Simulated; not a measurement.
Yb:

```xyz
1
Lattice="-2.2324 2.1664 2.1831 2.1613 -2.1610 2.1067 2.1824 2.1110 -2.1778" Properties=species:S:1:pos:R:3 pbc="T T T"
Yb    0.0931    0.0186   -0.1216
```

The cell isn't the ideal one: cell strained at random.

| Item | Value |
| --- | --- |
| Program | unnamed code |
| Task | relaxation of cell and atoms |
| Functional | LDA |
| Potentials or basis | all-electron LAPW, scalar-relativistic |
| Basis error allowed | 0.0005 eV/atom |
| k mesh | 7 × 7 × 7 |
| Occupations | fermi-dirac, width 0.15 eV |
| Spin | non-collinear spin, random start |
| Starting moments | [[-0.076, -0.334, 0.072]] μB |

At the start: volume 39.84 Å³/atom.

**Question.** Where does the relaxation end?

**Answer.** Over 7 steps the energy falls by 191.4 meV/atom and the volume is 29.37 Å³/atom (-26.3 %); space group Im-3m (No. 229, to 0.05 Å); moment 0.00 μB per cell.

Step by step:
```tsv
step	energy change (eV)	largest force (eV/Å)	volume (Å³)
1	0.0000	0.0000	39.84
2	-0.1085	0.0000	35.64
3	-0.1810	0.0000	31.36
4	-0.1877	0.0000	28.28
5	-0.1913	0.0000	29.35
6	-0.1913	0.0000	29.37
7	-0.1914	0.0000	29.37
```

Final structure:
```
Yb
1.0
    -1.94217    1.94439    1.94396
     1.94224   -1.94440    1.94400
     1.94222    1.94441   -1.94398
Yb
1
Direct
  0.97662 0.99302 0.02567
```

Caveat: the magnetic state may not be the lowest; an open f shell can end in a state above the lowest; the volume moved by over 15 %; the starting moments weren't kept.

Cost: the LDA cell relaxation behind this took 37 min of wall time on 2 threads of Arm Neoverse V1, with a peak memory of 2.1 GiB. The command was `dft run input.yaml --threads 2 --pin off --max-ram 6144MiB --backend cpu --events-out ev --progress --plain --runs-dir out`. The host was shared with other jobs. The program was a development build.
